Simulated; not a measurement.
This run on ZnNi needs a look.

File input.yaml:

```yaml
crystal:
  lattice:
    - [3.1328712045, 0.0, 0.0]
    - [0.0, 3.1328712045, 0.0]
    - [0.0, 0.0, 3.1328712045]
  atoms:
    - { symbol: Zn, position: [0.5, 0.5, 0.5] }
    - { symbol: Ni, position: [0.0, 0.0, 0.0], spin: 1.0 }
hamiltonian:
  xc: pbesol
  pseudopotentials: { kind: nc, accuracy: standard, xc_functional: pbesol }
  hubbard: { sites: [{ species: Ni, l: d, u_eff: 3.0 }], double_counting: amf }
magnetization:
  spin_polarized: true
kpoints:
  mp_grid: { grid: [9, 9, 9] }
scf:
  occupationss: { method: fermi_dirac, width: 0.1 }
  max_iter: 60
output:
  forces: true
  stress: true
  eigenvalues: true
  xc_energy_on_converged_density: [lda, pbe, rpbe, revpbe, blyp, r2scan]
```

Potentials or basis: PseudoDojo PBEsol.

Command:

```sh
$ dft run input.yaml --threads 1 --pin off --max-ram 2560MiB --backend cpu --events-out ev --progress --plain --runs-dir out
```

Output:

```text
Error: YAML parse error: error: line 18 column 3: unknown field `occupationss`, expected one of max_iter, algorithm, n_extra_bands, self_checks, convergence, lower_state_search, omitted_lower_state_checks, lower_solution_reach, mixing, occupations, eigensolver, initial_density, exx
  --> <input>:18:3
   |
16 |   mp_grid: { grid: [9, 9, 9] }
17 | scf:
18 |   occupationss: { method: fermi_dirac, width: 0.1 }
   |   ^ unknown field `occupationss`, expected one of max_iter, algorithm, n_extra_bands, self_checks, convergence, lower_state_search, omitted_lower_state_checks, lower_solution_reach, mixing, occupations, eigensolver, initial_density, exx
19 |   max_iter: 60
20 | output:
   |
```

**Question.** How did it end, and where is the flaw?

**Answer.** The program refused the input. The input holds a flaw that was put in on purpose: a misspelt key (scf.occupations = occupationss).

Cost: the run behind this (2 atoms in its input) lasted 0.02 s of wall time on one thread of AMD EPYC 9B45 (Zen 5). The host was shared, so the time is rough. The program was a development build.
